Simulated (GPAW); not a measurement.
Wanted: an ASE script for a GPAW 26.7.0 run.

```
Task                : relaxation of cell and atoms
Functional          : RPBE
Potentials or basis : the program's PAW data sets (release 1.2.1) made for this functional
Cutoff              : 800 eV
Basis               : pw
k mesh              : 7 × 7 × 4
Occupations         : fermi-dirac, width 0.05 eV
Spin                : no spin polarisation
Maxiter             : 150
Optimizer           : LBFGS
Fmax                : 0.01 eV/Å
Max steps           : 60
Convergence         : density=1e-06 energy=1e-06 eigenstates=1e-10
```

The system is SiC (Moissanite).

```xyz
4
Lattice="3.0760 0.0000 0.0000 -1.5380 2.6639 0.0000 0.0000 0.0000 5.0480" Properties=species:S:1:pos:R:3 pbc="T T T"
Si    1.5380    0.8880    2.5240
Si    0.0000    1.7759    0.0000
C     1.5380    0.8880    4.4675
C     0.0000    1.7759    1.9435
```

The input as run:

run.py

```python
from ase import Atoms
from ase.filters import FrechetCellFilter
from ase.io import write
from ase.optimize import LBFGS
from gpaw import GPAW, PW

atoms = Atoms(['Si', 'Si', 'C', 'C'],
              cell=[[3.076, 0.0, 0.0],
                    [-1.538, 2.663894142, 0.0],
                    [0.0, 0.0, 5.048]],
              scaled_positions=[[0.6666666667, 0.3333333333, 0.5],
                                [0.3333333333, 0.6666666667, 0.0],
                                [0.6666666667, 0.3333333333, 0.885],
                                [0.3333333333, 0.6666666667, 0.385]],
              pbc=True)

calc = GPAW(mode=PW(800),
            xc='RPBE',
            kpts={'size': (7, 7, 4), 'gamma': True},
            occupations={'name': 'fermi-dirac', 'width': 0.05},
            nbands=18,
            convergence={'density': 1e-06, 'energy': 1e-06, 'eigenstates': 1e-10},
            maxiter=150,
            txt='gpaw.txt')
atoms.calc = calc
opt = LBFGS(FrechetCellFilter(atoms), trajectory='relax.traj', logfile='-')
done = opt.run(fmax=0.01, steps=60)
calc.write('gs.gpw')
write('result.traj', atoms)
print('Converged:', done)
print('Cell:', atoms.cell.cellpar().round(4))
print('Volume:', round(atoms.get_volume(), 4))
print(atoms.get_scaled_positions().round(5))
```

Potentials or basis: the program's PAW data sets (release 1.2.1) made for this functional, pw.

Command:

```console
$ OMP_NUM_THREADS=1 python run.py
```

It gave:

```json
{"Relaxed volume": "10.72 Å³/atom", "Relaxed cell": "a = 3.114 Å, b = 3.114 Å, c = 5.107 Å, α = 90.00°, β = 90.00°, γ = 120.00°", "Space group after relaxing (to 0.05 Å)": "P6_3mc (No. 186)", "Energy gained by relaxing": "19.1 meV/atom", "Ionic steps": "7", "Pressure after relaxing": "0.0 GPa", "Largest force after relaxing": "0.004 eV/Å", "Band gap on the k mesh": "2.67 eV, indirect (least direct gap 3.99 eV)"}
```

Caveat: the real-space grid changes only in steps as the cell moves; an odd mesh through Γ misses points on the zone boundary, where band edges often lie.

It took 3.9 min on 1 thread of Arm Neoverse N1, on a shared host, peak memory 0.26 GiB.
